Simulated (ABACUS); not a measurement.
# HfS2 (P-3m1) in ABACUS: settings compared

One crystal, HfS2, is run at these levels: SOGGA, TASK; tasks: single point.

Everything below comes from runs of ABACUS 3.10.1. Logs are shortened: lines on timing, memory, paths and dates and some standing lists are left out, and cuts for length are marked.

**The experiment to reproduce.**

From “Stress-Tuned Optical Transitions in Layered 1T-MX2 (M= Hf, Zr, Sn; X= S, Se) Crystals”, 2022, arxiv:2210.12074, for a bulk crystal of HfS2: band gap 1.96 eV (indirect).

The results are compared with them further down.

## (1) The structure

Symmetry: P-3m1, No. 164, trigonal system. The conventional cell has a = 3.640 Å, b = 3.640 Å, c = 6.056 Å, α = 90.00°, β = 90.00°, γ = 120.00°. Around Hf (site symmetry -3m) lie 6 S at 2.54 Å. S (site symmetry 3m) is surrounded by 3 Hf at 2.54 Å.

The cell is a database's computed one.

## (2) Single point, SOGGA

INPUT reads:

```
INPUT_PARAMETERS
suffix              HfS2
calculation         scf
basis_type          pw
pseudo_dir          ./
symmetry            1
dft_functional      GGA_X_SOGGA+GGA_C_PBE
ecutwfc             40
pseudo_rcut         10
nspin               1
nbands              22
ks_solver           dav
smearing_method     fd
smearing_sigma      0.00367493
scf_thr             1e-08
scf_nmax            100
mixing_type         broyden
mixing_beta         0.7
cal_force           1
cal_stress          1
ecutrho             320
out_chg             1
kpar                4
```

STRU reads:

```
ATOMIC_SPECIES
Hf 178.4900 hf_pbesol_v1.uspp.F.UPF
S 32.0600 s_pbesol_v1.4.uspp.F.UPF

LATTICE_CONSTANT
6.8779684858

LATTICE_VECTORS
1.0000000000 0.0000000000 0.0000000000
-0.5000000000 0.8660254038 0.0000000000
0.0000000000 0.0000000000 1.6637695596

ATOMIC_POSITIONS
Cartesian

Hf
0.0
1
0.0000000000 0.0000000000 0.0000000000 1 1 1

S
0.0
2
-0.0000000001 0.5773502692 0.3927293938 1 1 1
0.5000000000 0.2886751346 1.2710401658 1 1 1
```

KPT reads:

```
K_POINTS
0
Gamma
6 6 4 0 0 0
```

Potentials or basis: GBRV ultrasoft 1.5 PBEsol, plane waves.

Launch:

```
OMP_NUM_THREADS=1 mpirun -np 4 abacus > log
```

running log:

```text
ABACUS v3.10.1

               Atomic-orbital Based Ab-initio Computation at UStc

 ------------------------------------------------------------------------------------

 READING GENERAL INFORMATION
                           global_out_dir = OUT.HfS2/
                           global_in_card = INPUT
                               pseudo_dir = ./
                              orbital_dir =
                                    DSIZE = 4
                                    GSIZE = 1

 READING UNITCELL INFORMATION
                                    ntype = 2
                  lattice constant (Bohr) = 6.87797
              lattice constant (Angstrom) = 3.63966

 READING ATOM TYPE 1
                               atom label = Hf
                      L=0, number of zeta = 1
                      L=1, number of zeta = 1
                      L=2, number of zeta = 1
             number of atom for this type = 1

 READING ATOM TYPE 2
                               atom label = S
                      L=0, number of zeta = 1
                      L=1, number of zeta = 1
                      L=2, number of zeta = 1
             number of atom for this type = 2

                        TOTAL ATOM NUMBER = 3
CARTESIAN COORDINATES ( UNIT =       6.877968485800 Bohr ).
    atom                   x                   y                   z     mag                  vx                  vy                  vz
tauc_Hf1            0.0000000000        0.0000000000        0.0000000000  0.0000        0.0000000000        0.0000000000        0.0000000000
tauc_S1           -0.0000000001        0.5773502692        0.3927293938  0.0000        0.0000000000        0.0000000000        0.0000000000
tauc_S2            0.5000000000        0.2886751346        1.2710401658  0.0000        0.0000000000        0.0000000000        0.0000000000

                          Volume (Bohr^3) = 468.818
                             Volume (A^3) = 69.4716

 Lattice vectors: (Cartesian coordinate: in unit of a_0)
                   +1                  +0                  +0
                 -0.5           +0.866025                  +0
                   +0                  +0            +1.66377
 Reciprocal vectors: (Cartesian coordinate: in unit of 2 pi/a_0)
                   +1            +0.57735                  -0
                   -0             +1.1547                  -0
                   +0                  -0           +0.601045
 The esolver type has been set to : ksdft_pw

                PAO radial cut off (Bohr) = 10

 Read in pseudopotential file is hf_pbesol_v1.uspp.F.UPF
                     pseudopotential type = US
          exchange-correlation functional = PBEsol
                 nonlocal core correction = 1
                        valence electrons = 12
                                     lmax = 3
                           number of zeta = 5
                     number of projectors = 8
                           L of projector = 0
                           L of projector = 0
                           L of projector = 0
                           L of projector = 1
                           L of projector = 1
                           L of projector = 2
                           L of projector = 2
                           L of projector = 3
 XC functional updated to : GGA_X_SOGGA+GGA_C_PBE
          exchange-correlation functional = GGA_X_SOGGA+GGA_C_PBE
                PAO radial cut off (Bohr) = 10

 Read in pseudopotential file is s_pbesol_v1.4.uspp.F.UPF
                     pseudopotential type = US
          exchange-correlation functional = PBEsol
                 nonlocal core correction = 1
                        valence electrons = 6
                                     lmax = 2
                           number of zeta = 2
                     number of projectors = 6
                           L of projector = 0
                           L of projector = 0
                           L of projector = 1
                           L of projector = 1
                           L of projector = 2
                           L of projector = 2
 XC functional updated to : GGA_X_SOGGA+GGA_C_PBE
          exchange-correlation functional = GGA_X_SOGGA+GGA_C_PBE
     initial pseudo atomic orbital number = 21

 SETUP THE ELECTRONS NUMBER
            electron number of element Hf = 12
      total electron number of element Hf = 12
             electron number of element S = 6
       total electron number of element S = 12
            AUTOSET number of electrons:  = 24
                           occupied bands = 12
                                   NBANDS = 22
                                   NLOCAL = 27

%%%%%%%%%%%%%%%%%%%%%%%%%%%%%%%%%%%%%%%%%%%%%%%%%%%%%%%%%%%%%%%%%%%%%%%%%%%%%%%%%%%%%%%%%%%%%%%%%%%%%%%%%%
 Warning: the number of valence electrons in pseudopotential > 4 for Hf: [Xe] 4f14 5d2 6s2
 Pseudopotentials with additional electrons can yield (more) accurate outcomes, but may be less efficient.
 If you're confident that your chosen pseudopotential is appropriate, you can safely ignore this warning.
%%%%%%%%%%%%%%%%%%%%%%%%%%%%%%%%%%%%%%%%%%%%%%%%%%%%%%%%%%%%%%%%%%%%%%%%%%%%%%%%%%%%%%%%%%%%%%%%%%%%%%%%%%

 SETUP THE PLANE WAVE BASIS
[... 92 lines left out ...]
                   Input type of k points = Monkhorst-Pack(Gamma)
                                   nkstot = 144
                       right hand lattice = 1
(for reciprocal lattice: )
                             BRAVAIS TYPE = 4
                     BRAVAIS LATTICE NAME = 04. Hexagonal cell
                                    ibrav = 4
                       right hand lattice = 1
(for k-lattice: )
                             BRAVAIS TYPE = 4
                     BRAVAIS LATTICE NAME = 04. Hexagonal cell
                                    ibrav = 4
                       right hand lattice = 1
                        ROTATION MATRICES = 24
                               nkstot_ibz = 24
K-POINTS REDUCTION ACCORDING TO SYMMETRY
     IBZ    DIRECT_X    DIRECT_Y    DIRECT_Z  WEIGHT  ibz2bz
       1  0.00000000  0.00000000  0.00000000  0.0069       0
       2 -0.16666667  0.16666667  0.00000000  0.0417       1
       3 -0.33333333  0.33333333  0.00000000  0.0417       2
       4  0.50000000  0.50000000  0.00000000  0.0208       3
       5 -0.16666667  0.33333333  0.00000000  0.0417       7
       6  0.50000000  0.33333333  0.00000000  0.0833       8
[... 16 lines left out ...]
      23  0.50000000  0.33333333  0.50000000  0.0833      80
      24  0.33333333  0.33333333  0.50000000  0.0139      86

                               nkstot now = 24
[... K-POINTS DIRECT COORDINATES: 24 rows ...]

           k-point number in this process = 6
       minimum distributed K point number = 6
[... stars of the k points ...]

[... K-POINTS CARTESIAN COORDINATES: 6 rows ...]

[... K-POINTS DIRECT COORDINATES: 6 rows ...]

 SETUP PLANE WAVES FOR WAVE FUNCTIONS
     energy cutoff for wavefunc (unit:Ry) = 40
              fft grid for wave functions = [ 27, 27, 48 ]
                    number of plane waves = 2997
                         number of sticks = 163

 PARALLEL PW FOR WAVE FUNCTIONS
     PROC   COLUMNS(POT)             PW
        1            163           2997
 --------------- sum -------------------
        1            163           2997

 SETUP NONLOCAL PSEUDOPOTENTIALS IN PLANE WAVE BASIS
 Hf non-local projectors:
 projector 1 L=0
 projector 2 L=0
 projector 3 L=0
 projector 4 L=1
 projector 5 L=1
 projector 6 L=2
 projector 7 L=2
 projector 8 L=3
 S non-local projectors:
 projector 1 L=0
 projector 2 L=0
 projector 3 L=1
 projector 4 L=1
 projector 5 L=2
 projector 6 L=2
      TOTAL NUMBER OF NONLOCAL PROJECTORS = 62

 Init Non-Local PseudoPotential table :
 Init Non-Local-Pseudopotential done.

                                     npwx = 2017

 Make real space PAO into reciprocal space.
       max mesh points in Pseudopotential = 743
     dq(describe PAO in reciprocal space) = 0.01
                                    max q = 763

 number of pseudo atomic orbitals for Hf is 5
WARNING: norm of atomic wavefunction # 3 of atomic type Hf is 0.999997, renormalized
WARNING: norm of atomic wavefunction # 4 of atomic type Hf is 0.999869, renormalized

 number of pseudo atomic orbitals for S is 2
WARNING: norm of atomic wavefunction # 2 of atomic type S is 0.999996, renormalized

 -------------------------------------------
 SELF-CONSISTENT
 -------------------------------------------
                                 init_chg = atomic

 PW ALGORITHM --------------- ION=   1  ELEC=   1--------------------------------

 Density error is 1.09785989541
                          Error Threshold = 0.01
----------------------------------------------------------
     Energy           Rydberg                 eV
----------------------------------------------------------
 E_KohnSham     -206.1897545047      -2805.3555304856
 E_Harris       -213.1297221719      -2899.7786346944
 E_Fermi        0.5563031355         7.5688924583
----------------------------------------------------------
[... 75 lines left out ...]
 Density error is 4.45480825978e-09
                          Error Threshold = 2.17357726814e-10
----------------------------------------------------------
     Energy           Rydberg                 eV
----------------------------------------------------------
 E_KohnSham     -206.4455367049      -2808.8356258542
 E_KS(sigma->0) -206.4455366619      -2808.8356252702
 E_Harris       -206.4450343345      -2808.8287907545
 E_band         -16.2981890721       -221.7482384621
 E_one_elec     -58.3608676466       -794.0403402174
 E_Hartree      36.5612552126        497.4413969241
 E_xc           -91.5291837123       -1245.3184317765
 E_Ewald        -93.1167404727       -1266.9182496165
 E_entropy(-TS) -0.0000000858        -0.0000011679
 E_descf        0.0000000000         0.0000000000
 E_exx          0.0000000000         0.0000000000
 E_Fermi        0.5351862092         7.2815819366
----------------------------------------------------------

 charge density convergence is achieved
 final etot is -2808.8356259 eV
 EFERMI = 7.2815819366 eV

 STATE ENERGY(eV) AND OCCUPATIONS    NSPIN == 1
 1/6 kpoint (Cartesian) = 0.0000 0.0000 0.0000 (1979 pws)
       1       -55.1577      0.0138889
       2       -23.8307      0.0138889
       3       -23.7101      0.0138889
       4       -23.7101      0.0138889
       5       -6.27429      0.0138889
       6       -4.58689      0.0138889
[... 134 lines left out ...]
      21        16.8352    1.73834e-84
      22        17.3466        0.00000

------------------------------------------------------------------------------------------
 TOTAL-FORCE (eV/Angstrom)
------------------------------------------------------------------------------------------
                       Hf1         0.0000000000         0.0000000000         0.0000000000
                        S1         0.0000000000         0.0000000000        -0.0950789230
                        S2         0.0000000000         0.0000000000         0.0950789230
------------------------------------------------------------------------------------------

----------------------------------------------------------------
 TOTAL-STRESS (KBAR)
----------------------------------------------------------------
       -31.9766595062        -0.0000000000         0.0000000000
         0.0000000000       -31.9766595051        -0.0000000000
        -0.0000000000         0.0000000000       -11.5030690831
----------------------------------------------------------------
 TOTAL-PRESSURE: -25.152129 KBAR

 --------------------------------------------
 !FINAL_ETOT_IS -2808.8356258541657553 eV
 --------------------------------------------
```

Run time: 74 s. Hardware: 4 MPI ranks of AMD EPYC 7R13 (Zen 3), shared host; peak memory 1.6 GiB.

Results:

| Property | Result |
| --- | --- |
| Free energy | -2808.8356 eV |
| Pressure | -2.5 GPa |
| Largest force | 0.095 eV/Å |
| Band gap on the k mesh | 1.15 eV, indirect (least direct gap 1.92 eV) |

Forces on the atoms (eV/Å):
```
Hf   0.000  0.000  0.000
S    0.000  0.000 -0.095
S    0.000  0.000  0.095
```

Stress tensor (GPa, compression positive):
```
-3.20  0.00  0.00
 0.00 -3.20  0.00
 0.00  0.00 -1.15
```

Caveat: the potentials were made for another functional, which shifts forces and pressure; spin-orbit coupling is left out, which moves the levels of the heavy elements.

## (3) Single point, TASK

INPUT: that of step 2 with these lines changed.

```diff
@@ -6,7 +6,7 @@
 symmetry            1
-dft_functional      GGA_X_SOGGA+GGA_C_PBE
-ecutwfc             40
+dft_functional      MGGA_X_TASK+LDA_C_PW
+ecutwfc             69
 pseudo_rcut         10
 nspin               1
-nbands              22
+nbands              29
 ks_solver           dav
@@ -20,3 +20,3 @@
 cal_stress          1
-ecutrho             320
+mixing_tau          1
 out_chg             1
```

STRU reads:

```
ATOMIC_SPECIES
Hf 178.4900 Hf_ONCV_PBE-1.2.upf
S 32.0600 S_ONCV_PBE-1.2.upf

LATTICE_CONSTANT
1.8897261246

LATTICE_VECTORS
3.6396641800 0.0000000000 0.0000000000
-1.8198320900 3.1520416411 0.0000000000
0.0000000000 0.0000000000 6.0555624700

ATOMIC_POSITIONS
Direct

Hf
0.0
1
0.0000000000 0.0000000000 0.0000000000 1 1 1

S
0.0
2
0.3333333333 0.6666666667 0.2360479500 1 1 1
0.6666666667 0.3333333333 0.7639520500 1 1 1
```

KPT reads:

```
K_POINTS
0
Gamma
5 5 3 0 0 0
```

Potentials or basis: SG15 ONCV 1.2 PBE, plane waves.

Launch:

```
OMP_NUM_THREADS=1 mpirun -np 4 abacus > log
```

It took 90 s on 4 MPI ranks of AMD EPYC 7R43 (Zen 3), shared host; peak memory 0.52 GiB.

Results (log left out):

```
Free energy            : -6560.5501 eV
Pressure               : 176.3 GPa
Largest force          : 5.394 eV/Å
Band gap on the k mesh : 1.69 eV, indirect (least direct gap 2.13 eV)
```

Forces on the atoms (eV/Å):
```
Hf   0.000  0.000  0.000
S    0.000  0.000  5.394
S    0.000  0.000 -5.394
```

Stress tensor (GPa, compression positive):
```
181.04   0.00   0.00
  0.00 181.04   0.00
  0.00   0.00 166.94
```

Levels at points of the mesh, in eV from the valence-band top:
```tsv
k point	band 15	band 16	band 17	band 18	band 19	band 20	band 21	band 22	band 23	band 24
(0.00, 0.00, 0.00)	-3.34	-3.34	-0.09	0.00	0.00	2.13	2.13	3.16	5.94	5.94
```

Caveat: the pressure on the cell as given is tens of GPa; the potentials were made for another functional, which shifts forces and pressure; spin-orbit coupling is left out, which moves the levels of the heavy elements; an odd mesh through Γ misses points on the zone boundary, where band edges often lie.

## (4) How close it comes

Step 2. Against the measured gap of HfS2, 1.96 eV (indirect; quoted in “Stress-Tuned Optical Transitions in Layered 1T-MX2 (M= Hf, Zr, Sn; X= S, Se) Crystals”, 2022, arxiv:2210.12074), the calculated 1.15 eV is off by -0.81 eV. Spin-orbit coupling on Hf is left out. The value is that of SOGGA on a finite k mesh, which can miss the band edges, without temperature or zero-point motion. The cell is a database's relaxed one, not the measured one, which moves gaps too.
